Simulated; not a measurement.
How far is PAW off for CsCl?

```
CELL_PARAMETERS angstrom
0.00000 3.58020 3.51000
3.58020 0.00000 3.51000
3.58020 3.58020 0.00000
ATOMIC_POSITIONS crystal
Cs 0.00000 0.00000 0.00000
Cl 0.50000 0.50000 0.50000
```

Atoms are numbered in the order listed.

Conventional cell: a = 5.063 Å, b = 5.063 Å, c = 7.020 Å, α = 90.00°, β = 90.00°, γ = 90.00°. Cs (atom 1) is surrounded by 6 Cl at 3.51 to 3.58 Å. Cl (atom 2) has 6 Cs at 3.51 to 3.58 Å as nearest neighbours.

The cell is COD entry 9008620, as deposited and not checked against the literature; nothing was relaxed. The listed cell was then made from it by scaling, straining or moving an atom.

No spin–orbit coupling, which matters for the heavy atoms here.

Methods: DFT, LDA, PAW with the program's default frozen-core files, scalar-relativistic; DFT, LDA, all-electron PAW with datasets made for the crystal, scalar-relativistic; DFT, LDA, all-electron LAPW, scalar-relativistic.

For PAW: a Γ-centred 6×6×6 k mesh, Fermi–Dirac smearing of 0.02 eV, cutoff 420 eV, no spin polarisation; the PAW files were made with PBE, and the program remakes their frozen cores for this functional. The crystal-made all-electron datasets (AE datasets) take a cutoff of 180 eV at this cell. LAPW targets a basis error of 0.5 meV/atom. The runs share mesh, smearing and spin set-up. Plane-wave (PAW) pressures include the program's estimate of the Pulay term.

Stress and pressure are positive in compression.

The change that made this cell: equal xx and yy strain of +2 %.

No spin–orbit coupling: at heavy atoms the gradients can be off by tens of per cent for that reason.

```json
{"quantity": "pressure (GPa)", "PAW": "-2.04", "AE datasets": "-2.04", "LAPW": "-2.04"}
{"quantity": "stress xx (GPa)", "PAW": "-2.13", "AE datasets": "-2.13", "LAPW": "-2.13"}
{"quantity": "stress zz (GPa)", "PAW": "-1.85", "AE datasets": "-1.85", "LAPW": "-1.85"}
{"quantity": "band gap (eV)", "PAW": "4.351", "AE datasets": "4.351", "LAPW": "4.351"}
{"quantity": "field gradient Vzz at Cs1 (10²¹ V/m²)", "PAW": "-1.27", "AE datasets": "-1.29", "LAPW": "–"}
{"quantity": "field gradient Vzz at Cl2 (10²¹ V/m²)", "PAW": "-0.22", "AE datasets": "-0.22", "LAPW": "–"}
```

PAW's pressure differs from the LAPW value by about 0.01 GPa or less.

Time and hardware: 3 timed runs behind this (inputs of 2 atoms) took 4 to 8.1 s of wall time each, on one thread of Arm Neoverse V2. Launch command: `dft run input.yaml --threads 1 --pin off --max-ram 3072MiB --backend cpu --events-out ev --progress --plain --runs-dir out`. The hosts were shared, and the program was a development build.
